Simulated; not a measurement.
**Two states of MnCO3**

```
CELL_PARAMETERS angstrom
0.00000 2.76855 10.47664
4.79526 0.00000 0.00000
0.00000 -2.76854 5.23832
ATOMIC_POSITIONS crystal
Mn 0.00000 0.00000 0.00000
Mn 0.50000 0.50000 0.00000
Mn 0.00000 0.50000 0.50000
Mn 0.50000 0.00000 0.50000
C 0.25000 0.00000 0.25000
C 0.75000 0.50000 0.25000
C 0.25000 0.50000 0.75000
C 0.75000 0.00000 0.75000
O 0.25000 0.26950 0.25000
O 0.75000 0.76950 0.25000
O 0.38475 0.86525 0.98050
O 0.88475 0.36525 0.98050
O 0.11525 0.86525 0.51950
O 0.61525 0.36525 0.51950
O 0.25000 0.23050 0.75000
O 0.75000 0.73050 0.75000
O 0.11525 0.63475 0.01950
O 0.61525 0.13475 0.01950
O 0.38475 0.63475 0.48050
O 0.88475 0.13475 0.48050
```

Method: PBE, with U = 5.2 eV and J = 0.73 eV on Mn d (all-electron-ortho-atomic projectors); PAW, plane waves to 420 eV, 3×4×5 (shifted by 0.5, 0, 0.5 steps) mesh, fermi-dirac occupations (width 0.0251 eV), atoms fixed.

State A: Mn1 down, Mn2 down, Mn3 up, Mn4 up (collinear spin). State B: Mn1 up, Mn2 up, Mn3 up, Mn4 down (collinear spin).

Task: Which state is lower, and how do they differ?

Result: They are level within 1 meV an atom.

```tsv
state	free energy (meV/atom)	largest moment in a small sphere (μB)	net moment (μB/cell)	gap on mesh (eV)	pressure (GPa)	largest force (eV/Å)
A	0.0	4.30	0.00	4.24	4.0	0.05
B	0.9	4.30	10.00	3.76	4.1	0.07
```

Origin: a database entry at a rescaled volume. Caveats: an odd or shifted mesh can miss the band edges, so this level's true gap may be smaller.

Of two timed runs behind this (inputs of 20 atoms), the shorter needed 99 s of wall time and the longer 2 min, on 4 threads (processor not recorded). The program was a development build.
